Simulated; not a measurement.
## Zone-centre phonons of WN2: input and output

Level of theory: DFT PBEsol, scalar-relativistic, plane waves, PAW.

Launched with:
```bash
dft run input.yaml --threads 1 --pin off --max-ram 3072MiB --backend cpu --events-out ev --progress --plain --runs-dir out
```

Input (bare energies are in eV):
```yaml
crystal:
  lattice:
    - [1.4958264406, 0.8636157981, 5.1519451121]
    - [-1.4958264406, 0.8636157981, 5.1519451121]
    - [0.0, -1.7272315962, 5.1519451121]
  atoms:
    - { symbol: W, position: [0.0, 0.0, 0.0] }
    - { symbol: "N", position: [0.2662185403, 0.2662185403, 0.2662185403] }
    - { symbol: "N", position: [0.7337814597, 0.7337814597, 0.7337814597] }
basis:
  ecutwfc: 420
kpoints:
  mp_grid: { grid: [12, 12, 12] }
hamiltonian:
  xc: pbesol
scf:
  occupations: { method: gaussian, width: 0.01 }
output:
  eigenvalues: true
phonons:
  method: dfpt
  eigenvectors: true
```

Results section of the output:
```
--- Phonons (Γ-DFPT): 4 representative perturbations + reference, on 476 of 1728 k-points (Σ response iterations 12) ---
  k mesh reduced under 2 symmetry operations, with k and −k counted as one. Each operation leaves every solved perturbation unchanged. A smaller set is not used because it would not reduce the number of displacements ...
  ASR residual: 2.128e-5 → 0.000e0 eV/Å²; symmetrization residual: 5.757e-6 eV/Å²
  ASR residual per site (eV/Å²): 2.13e-5 1.18e-5 1.18e-5
  Γ frequencies (cm⁻¹): -327.94 -327.94 0.00 0.00 0.00 505.13 623.70 623.70 673.17
  non-analytic LO–TO correction: not included (Born effective charges unavailable; polar crystals: no LO–TO splitting at Γ)
```

Time: 3.4 min on 1 thread of Intel(R) Xeon(R) Platinum 8488C (Sapphire Rapids), with other jobs on the host, peak memory 1.2 GiB.

Spin–orbit coupling is left out, which can shift energies with elements as heavy as these.

Negative frequencies stand for imaginary ones: the cell is unstable against these modes.